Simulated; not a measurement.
An input and the part of its output that reports the observables at the nuclei.

The start is an entry of the Crystallography Open Database (COD).

```yaml
crystal:
  lattice:
    - [5.187, 0.0, 0.0]
    - [0.0, 3.093, 0.0]
    - [0.0, 0.0, 5.793]
  atoms:
    - { symbol: Fe, position: [0.995, 0.75, 0.2], spin: 5.0 }
    - { symbol: Fe, position: [0.005, 0.25, 0.8], spin: 5.0 }
    - { symbol: Fe, position: [0.505, 0.25, 0.7], spin: 5.0 }
    - { symbol: Fe, position: [0.495, 0.75, 0.3], spin: 5.0 }
    - { symbol: P, position: [0.81, 0.75, 0.57] }
    - { symbol: P, position: [0.19, 0.25, 0.43] }
    - { symbol: P, position: [0.69, 0.25, 0.07] }
    - { symbol: P, position: [0.31, 0.75, 0.93] }
magnetization:
  spin_polarized: true
kpoints:
  mp_grid: { grid: [9, 15, 8] }
scf:
  occupations: { method: fermi_dirac, width: 0.05 }
hamiltonian:
  xc: pbe
  pseudopotentials: { kind: paw }
output:
  forces: true
  stress: true
  populations: true
  efg: { quadrupole_moments_barn: { Fe: 0.16 }, contact_densities: true }
relax:
  f_tol: 0.02
  max_steps: 60
```

The quadrupole moment typed for Fe is that of the 14.4 keV Mössbauer state of ⁵⁷Fe; the ground state has I = 1/2 and no quadrupole moment.

```sh
dft run input.yaml --threads 4 --pin off --max-ram 8192MiB --backend cpu --events-out ev --progress --plain --runs-dir out
```

The run relaxes the ions first, and the block belongs to the relaxed positions.

Of the output, the block on the nuclei alone is shown; the set-up, the SCF iterations, energies, forces and stress are cut.

```
--- PAW observables at the nuclei: V_zz in 10²¹ V/m², potentials from the cell's mean, atoms counted from 1 ---
  atom   1  Fe V_zz =    +3.419304   η = 0.9772   by run symmetry: allowed   C_q = +13.2285 MHz
            electrostatic potential = -3211.192078 V   contact ρ = 100570.996451 e/Å³   contact ρ_s (e/Å³): all electrons -0.178184, valence +0.899584
  atom   2  Fe V_zz =    +3.419304   η = 0.9772   by run symmetry: allowed   C_q = +13.2285 MHz
            electrostatic potential = -3211.192078 V   contact ρ = 100570.996451 e/Å³   contact ρ_s (e/Å³): all electrons -0.178184, valence +0.899584
  atom   3  Fe V_zz =    +3.419304   η = 0.9772   by run symmetry: allowed   C_q = +13.2285 MHz
            electrostatic potential = -3211.192078 V   contact ρ = 100570.996451 e/Å³   contact ρ_s (e/Å³): all electrons -0.178184, valence +0.899584
  atom   4  Fe V_zz =    +3.419304   η = 0.9772   by run symmetry: allowed   C_q = +13.2285 MHz
            electrostatic potential = -3211.192078 V   contact ρ = 100570.996451 e/Å³   contact ρ_s (e/Å³): all electrons -0.178184, valence +0.899584
  atom   5  P  V_zz =    -4.927572   η = 0.3825   by run symmetry: allowed
            electrostatic potential = -1501.433402 V   contact ρ = 16019.437058 e/Å³   contact ρ_s (e/Å³): all electrons -0.120578, valence -0.108273
  atom   6  P  V_zz =    -4.927572   η = 0.3825   by run symmetry: allowed
            electrostatic potential = -1501.433402 V   contact ρ = 16019.437058 e/Å³   contact ρ_s (e/Å³): all electrons -0.120578, valence -0.108273
  atom   7  P  V_zz =    -4.927572   η = 0.3825   by run symmetry: allowed
            electrostatic potential = -1501.433402 V   contact ρ = 16019.437058 e/Å³   contact ρ_s (e/Å³): all electrons -0.120578, valence -0.108273
  atom   8  P  V_zz =    -4.927572   η = 0.3825   by run symmetry: allowed
            electrostatic potential = -1501.433402 V   contact ρ = 16019.437058 e/Å³   contact ρ_s (e/Å³): all electrons -0.120578, valence -0.108273
```

The relaxation (5 steps) took 1.9 min of wall time (7.1 min of CPU time) and 2.1 GiB at its peak, on 4 threads of Intel Xeon 6975P-C (Granite Rapids) (x86_64; 16 cores open to the job, memory cap 8.0 GiB, no GPU), a shared host with a load of 0.3 a core.

At this cell the PBE pressure is -5 GPa, so with PBE the cell would shrink if it were relaxed. The entry's cell may itself be off. Runs of this kind can end above the lowest electronic state. With no gap above 0.1 eV, as in a metal, the gradients converge slowly in k; expect changes of a tenth or more on a denser mesh. With these PAW files V_zz is typically within 2 to 3 % of all-electron values, but misses above 10 % occur on Fe. The run lost most of its start moments on Fe; a state with other moments may lie lower. The magnetic order is the one that the run reached from its start moments, not necessarily the measured one (the real compound may not order at all); the program found signs of a lower order.
